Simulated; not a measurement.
# Calculated gradients around a point defect for KBr with Mg replacing K

Defect: Mg replacing K, cell charge +1, 32 atoms; a supercell of KBr (CsCl type, Pm-3m) built from a computed structure from the Materials Project (it need not be an observed phase), with the ions relaxed around the defect (PBE).

Space group Fm-3m (No. 225); a = 16.1740 Å.

| site | Wyckoff | site symmetry | x | y | z |
| --- | --- | --- | --- | --- | --- |
| Mg | 4a | m-3m | 0.0000 | 0.0000 | 0.0000 |
| K2 | 24d | m.mm | 0.0000 | 0.2500 | 0.2500 |
| K5 | 8c | -43m | 0.2500 | 0.2500 | 0.2500 |
| K8 | 24e | 4m.m | 0.2505 | 0.5000 | 0.5000 |
| K12 | 4b | m-3m | 0.5000 | 0.5000 | 0.5000 |
| Br17 | 32f | .3m | 0.1133 | 0.1133 | 0.1133 |
| Br21 | 32f | .3m | 0.3713 | 0.3713 | 0.3713 |

One atom of each set is listed; the run and its k-mesh use a cell of 32 atoms with edges of 11.44, 11.44, 11.44 Å.

Level of theory: DFT, PBE, plane waves and PAW, scalar-relativistic, 420 eV cutoff, Γ-centred 2×2×2 k-points, Fermi–Dirac smearing 0.01 eV, cell charge +1.

V_zz is the principal component of the electric field gradient with the largest magnitude, η = (V_xx − V_yy)/V_zz and C_Q = eQV_zz/h.

Moments used: Q(25Mg) = 199.4 mb; Q(79Br) = 308.7 mb; Q(39K) = 60.30 mb.

(1) What gradients do the nuclei at and around the defect feel?

Answers

(1) The run is not spin-polarised.

```json
{"site": "Mg", "atoms alike": "1", "distance (Å)": "0.00", "V_zz (10²¹ V/m²)": "0.00", "η": "–", "C_Q (MHz)": "0"}
{"site": "Br17", "atoms alike": "8", "distance (Å)": "3.18", "V_zz (10²¹ V/m²)": "10.57", "η": "0.00", "C_Q (MHz)": "78.9"}
{"site": "K8", "atoms alike": "6", "distance (Å)": "4.05", "V_zz (10²¹ V/m²)": "-0.25", "η": "0.00", "C_Q (MHz)": "-0.368"}
{"site": "K2", "atoms alike": "6", "distance (Å)": "5.72", "V_zz (10²¹ V/m²)": "-0.40", "η": "0.02", "C_Q (MHz)": "-0.590"}
{"site": "Br21", "atoms alike": "8", "distance (Å)": "6.69", "V_zz (10²¹ V/m²)": "1.35", "η": "0.00", "C_Q (MHz)": "10.1"}
{"site": "K5", "atoms alike": "2", "distance (Å)": "7.00", "V_zz (10²¹ V/m²)": "0.00", "η": "–", "C_Q (MHz)": "0"}
{"site": "K12", "atoms alike": "1", "distance (Å)": "8.09", "V_zz (10²¹ V/m²)": "0.00", "η": "–", "C_Q (MHz)": "0"}
```

In the pure host every site is cubic and has no gradient, so all of these come from the defect and its images.

The impurity has 8 Br at 3.18 Å.

The defect repeats with the cell of 32 atoms, so it feels its images. K2, Br21, K5 and K12 lie about as near to a second image as to the first, so V_zz and η there (zeros too) aren't those beside a lone defect. The relaxation keeps the site symmetry m-3m of the start, so the impurity can't leave its site; a start off the site could end lower. A uniform background compensates the cell's charge.

Timing: the run behind this (32 atoms in its input) needed 2.8 min of wall time on one thread of Arm Neoverse V1. The command was `dft run input.yaml --threads 1 --pin off --max-ram 3072MiB --backend cpu --events-out ev --progress --plain --runs-dir out`. The machine was shared, and the program was a development build.
